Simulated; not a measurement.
Crystal: CaMn2As2.

```
CELL_PARAMETERS angstrom
4.00034 0.00000 0.00000
-2.00017 3.46439 0.00000
0.00000 0.00000 6.99554
ATOMIC_POSITIONS crystal
As 0.33333 0.66667 0.27090
As 0.66667 0.33333 0.72910
Mn 0.66667 0.33333 0.38413
Mn 0.33333 0.66667 0.61587
Ca 0.00000 0.00000 0.00000
```

The cell is a database's computed one.

Alike in all runs: program unnamed; functional PBEsol; potentials or basis built-in PAW; cutoff 420 eV (not typed: the program's choice for these potentials); k mesh 8 × 8 × 4; occupations fermi-dirac, width 0.05 eV.

The same cell was started in several ways:

| start | free energy over the lowest (meV/atom) | net moment (μB) | site or absolute moments (μB) | gap |
| --- | --- | --- | --- | --- |
| collinear spin, ferrimagnetic start of up to 4 μB | 0.0 | 0.00 | As -0.01, +0.01; Mn +3.13, -3.13; Ca -0.00 | none (metal or under the smearing width) |
| no spin polarisation | 248.5 | - | - | none (metal or under the smearing width) |
| collinear spin, ferromagnetic start of up to 4 μB | 76.3 | 5.12 | As -0.09; Mn +2.47; Ca -0.01 | none (metal or under the smearing width) |
| collinear spin, ferromagnetic start of up to 5.5 μB | 76.3 | 5.12 | As -0.09; Mn +2.47; Ca -0.01 | none (metal or under the smearing width) |
| collinear spin, antiferromagnetic start of up to 4 μB | 0.0 | 0.00 | As -0.01, +0.01; Mn +3.13, -3.13; Ca +0.00 | none (metal or under the smearing width) |
| collinear spin, random start of up to 2.72 μB | 0.0 | 0.00 | As +0.01, -0.01; Mn -3.13, +3.13; Ca -0.00 | none (metal or under the smearing width) |

The spin-polarised runs without a constraint all converged, yet they end up to 76 meV/atom apart: a converged run can sit in a state that isn't the lowest. Allowing spin polarisation gains 248 meV/atom. A still lower state may exist.

Caveats: the magnetic or orbital state may not be the lowest (some runs); the starting moments weren't kept (some runs); forces of over 1 eV/Å show positions far from the minimum, so gaps and moduli don't describe the material at rest (some runs).

Cost: 6 timed runs behind this (PBEsol single point; inputs of 5 atoms) took 6.3 to 60 s of wall time each (median 28 s), on one thread of Intel Xeon at 2.3 GHz. Launch command: `dft run input.yaml --threads 1 --pin off --max-ram 3584MiB --backend cpu --events-out ev --progress --plain --runs-dir out`. The hosts were shared with other jobs. The program was a development build.
